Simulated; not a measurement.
Fe$_{2}$C: frozen-core PAW against all-electron methods

```
Fe C
1.0
     4.27100    0.00000    0.00000
     0.00000    4.72200    0.00000
     0.00000    0.00000    2.83500
Fe C
4 2
Cartesian
  1.0803 3.1106 0.0000
  3.1907 1.6114 0.0000
  1.0552 0.7496 1.4175
  3.2158 3.9724 1.4175
  0.0000 0.0000 0.0000
  2.1355 2.3610 1.4175
```

Atom numbers follow the list: Fe1, Fe2, Fe3, Fe4, C5, C6.

The cell is COD entry 1543664, which may be a prediction rather than a measurement; nothing was relaxed.

The magnetic state is the one reached from the start moments; no search over orders was made, so it needn't be the ground state.

Levels of theory: DFT, PBE, PAW with the program's default frozen-core files, scalar-relativistic; DFT, PBE, all-electron LAPW, scalar-relativistic.

For PAW: a Γ-centred 7×6×10 k mesh, Fermi–Dirac smearing of 0.08 eV, cutoff 420 eV, spin-polarised from start moments Fe1 3, Fe2 3, Fe3 3, Fe4 3 μB. LAPW targets a basis error of 1 meV/atom. The runs share mesh, smearing and spin set-up. Plane-wave (PAW) pressures include the program's estimate of the Pulay term.

Stress and pressure are positive in compression.

Levels count from the Fermi level.

PAW results:

| quantity | PAW |
| --- | --- |
| pressure (GPa) | -1.94 |
| stress xx (GPa) | -1.41 |
| stress yy (GPa) | -1.53 |
| stress zz (GPa) | -2.89 |
| force on Fe1, y (eV/Å) | -0.062 |
| moment of the cell (μB) | 6.492 |
| highest filled spin-up level at U (eV) | -1.221 |
| lowest empty spin-up level at U (eV) | 0.005 |
| highest filled spin-up level at S (eV) | -1.007 |
| lowest empty spin-up level at S (eV) | 2.757 |
| highest filled spin-up level at T (eV) | -0.538 |
| lowest empty spin-up level at T (eV) | 1.048 |

(1) What does all-electron LAPW give for the same quantities?

Results:

(1) 
```tsv
quantity	LAPW
pressure (GPa)	-1.93
stress xx (GPa)	-1.46
stress yy (GPa)	-1.41
stress zz (GPa)	-2.92
force on Fe1, y (eV/Å)	-0.061
moment of the cell (μB)	6.500
highest filled spin-up level at U (eV)	-1.227
lowest empty spin-up level at U (eV)	0.007
highest filled spin-up level at S (eV)	-1.010
lowest empty spin-up level at S (eV)	2.753
highest filled spin-up level at T (eV)	-0.544
lowest empty spin-up level at T (eV)	1.045
```

Of two timed runs behind this (inputs of 6 atoms), the shorter needed 41 s of wall time and the longer 2.1 min, on 2 threads (processor not recorded). The program was a development build.
